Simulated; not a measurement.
## NdGa2: equation of state with PBE

The system is NdGa2.

```xyz
3
Lattice="4.2750 0.0000 0.0000 -2.1375 3.7023 0.0000 0.0000 0.0000 4.2750" Properties=species:S:1:pos:R:3 pbc="T T T"
Nd    0.0000    0.0000    0.0000
Ga    2.1375    1.2341    2.1375
Ga    0.0000    2.4682    2.1375
```

```yaml
Program: an electronic-structure code
Task: equation of state
Functional: PBE
Potentials_or_basis: built-in PAW
Cutoff: 420 eV
Density_cutoff: 1680 eV
k_mesh: 7 × 7 × 6
Occupations: fermi-dirac, width 0.05 eV
Spin: collinear spin, ferromagnetic start
Starting_moments: "[3.0, 0.0, 0.0] μB"
```

```json
{
 "Equilibrium volume": "23.20 Å³/atom",
 "Bulk modulus at fixed shape and positions": "54 GPa",
 "Pressure derivative of the bulk modulus": "6.3 (rough: it moves with the points fitted)"
}
```

Energy against volume, from the lowest point:
```
volume (Å³/atom)  energy (meV/atom)
          21.200              35.80
          21.652              20.25
          22.103               9.49
          22.554               3.13
          23.005               0.00
          23.456               0.09
          23.907               3.10
```

All runs of the series together: 3.7 min on 2 threads of Arm Neoverse V2, on a shared host.

Caveat: the cell was scaled at fixed shape and fractional positions, which overstates the stiffness of a crystal with free parameters, most of all of layers and chains; without U or exact exchange the f levels are misplaced, which can close gaps and shift moments and volumes. The state reached can hang on the start; a lower one may exist.
